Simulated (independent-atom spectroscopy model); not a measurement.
# Microprobe k-ratios of LiTiTe₂

Material: LiTiTe₂, density 5.396 g/cm³ (from a DFT-relaxed cell). Simulated microprobe data: single-scattering Monte Carlo (8000 tracks, Dirac elastic cross sections, Joy-Luo stopping), k-ratios against notional pure-element standards, absorption on the way out, no fluorescence or Coster-Kronig feeding. H to Be give no line.

Input settings:

```yaml
task: "epma"
elements: ["Li", "Ti", "Te"]
counts: [1, 1, 2]
density: 5.396   # g/cm^3
beam_energy: 25.0   # keV
take_off_angle: 40   # deg
```

Beam 25 keV at normal incidence, take-off angle 40°.

```tsv
line	mass share (%)	k-ratio	k / mass fraction	escaping fraction	mean depth (nm)
Ti Kα	15.4	0.131	0.85	0.71	730
Te Lα	82.3	0.813	0.99	0.82	740
```

Run: 0.87 s of CPU time on 1 thread of Intel(R) Xeon(R) Processor @ 2.60GHz (shared host), peak memory 0.87 GiB. The time includes the standards where they had not yet been cached.
